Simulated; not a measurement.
The calculation used an electronic-structure code, DFT PBE, scalar-relativistic, plane waves, PAW.

Plane waves to 420 eV, a k mesh through Γ of 6×6×6 on the computed 14-atom cell and Gaussian smearing (0.10 eV); no spin polarisation.

Structure with the computed forces (eV/Å) in the last three columns:

```xyz
14
Lattice="0.0000 4.9371 4.9371 4.9371 0.0000 4.9371 4.9371 4.9371 0.0000" Properties=species:S:1:pos:R:3:forces:R:3 pbc="T T T" pressure_GPa=1.53
Cu    0.0000    0.0000    0.0000    0.0000    0.0000    0.0000
Cu    2.4685    2.4685    2.4685    0.0000    0.0000    0.0000
Rh    6.0209    6.0209    6.0209    1.0160    1.0160    1.0160
Rh    6.0209    3.8533    3.8533    1.0160   -1.0160   -1.0160
Rh    3.8533    3.8533    6.0209   -1.0160   -1.0160    1.0160
Rh    3.8533    6.0209    3.8533   -1.0160    1.0160   -1.0160
S     3.6256    3.6256    3.6256    3.0700    3.0700    3.0700
S     8.7009    6.1104    6.1104   -2.6260    2.6260    2.6260
S     6.2486    6.2486    3.6256   -3.0700   -3.0700    3.0700
S     6.1104    8.7009    6.1104    2.6260   -2.6260    2.6260
S     3.6256    6.2486    6.2486    3.0700   -3.0700   -3.0700
S     8.7009    8.7009    8.7009   -2.6260   -2.6260   -2.6260
S     6.2486    3.6256    6.2486   -3.0700    3.0700   -3.0700
S     6.1104    6.1104    8.7009    2.6260    2.6260   -2.6260
```

Stress tensor (GPa, compression positive):

```
1.53 0.00 0.00
0.00 1.53 0.00
0.00 0.00 1.53
```

Cost: 1 run of about 0.59 core-minutes, on Intel Xeon Platinum 8259CL (Skylake/Cascade Lake) (shared hosts).